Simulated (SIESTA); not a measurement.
Crystal: MoPt.

```
Pt Mo
1.0
     2.82147    0.00000    0.00000
    -1.41074    2.44347    0.00000
     0.00000    0.00000    4.52709
Pt Mo
1 1
Direct
  0.33333 0.66667 0.50000
  0.66667 0.33333 0.00000
```

The cell comes from a database or a generator and needn't be the stable form of this composition.

- Program: SIESTA 5.4.2
- Task: relaxation of cell and atoms
- Functional: PBEsol
- Potentials or basis: PseudoDojo 0.4 standard (PBEsol files)
- Basis: DZP (energy shift 0.003 Ry; two zetas on semicore shells)
- Grid cutoff: 1200 Ry
- Energy shift: 0.003 Ry
- k mesh: 8 × 8 × 4
- Occupations: fermi-dirac, width 0.05 eV
- Spin: no spin polarisation

At the start: pressure -8.3 GPa; volume 15.61 Å³/atom.

Problem. How do energy, volume and symmetry change on relaxing?

Solution. Over 10 steps the energy falls by 19.0 meV/atom and the volume is 15.14 Å³/atom (-3.0 %); space group P-6m2 (No. 187, to 0.05 Å).

Step by step:
| step | energy change (eV) | largest force (eV/Å) | pressure (GPa) | volume (Å³) |
| --- | --- | --- | --- | --- |
| 1 | 0.0000 | 0.0000 | -8.31 | 31.21 |
| 2 | -0.0071 | 0.0000 | -7.29 | 31.09 |
| 3 | -0.0322 | 0.0000 | 0.76 | 30.22 |
| 4 | 0.0833 | 0.0000 | -16.13 | 32.26 |
| 5 | -0.0342 | 0.0000 | -2.64 | 30.56 |
| 6 | -0.0353 | 0.0000 | 3.34 | 29.96 |
| 7 | -0.0372 | 0.0000 | -0.98 | 30.39 |
| 8 | -0.0382 | 0.0000 | 0.40 | 30.25 |
| 9 | -0.0380 | 0.0000 | -0.09 | 30.29 |
| 10 | -0.0381 | 0.0000 | 0.02 | 30.28 |

Final structure:
```
Pt Mo
1.0
     2.77237    0.00000    0.00000
    -1.38619    2.40095    0.00000
     0.00000    0.00000    4.54971
Pt Mo
1 1
Direct
  0.33333 0.66667 0.50000
  0.66667 0.33333 0.00000
```

Caveat: short orbitals over semicore shells can move pressures by several GPa; the basis of atomic orbitals isn't converged, which shifts pressures, moduli and gaps.

Timing: the PBEsol cell relaxation behind this (2 atoms in its input) took 11 min of wall time on one thread of Intel Xeon 6975P-C (Granite Rapids). The command was `siesta < MoPt.fdf > MoPt.out 2>&1`. The host was shared with other jobs, which can slow a run.
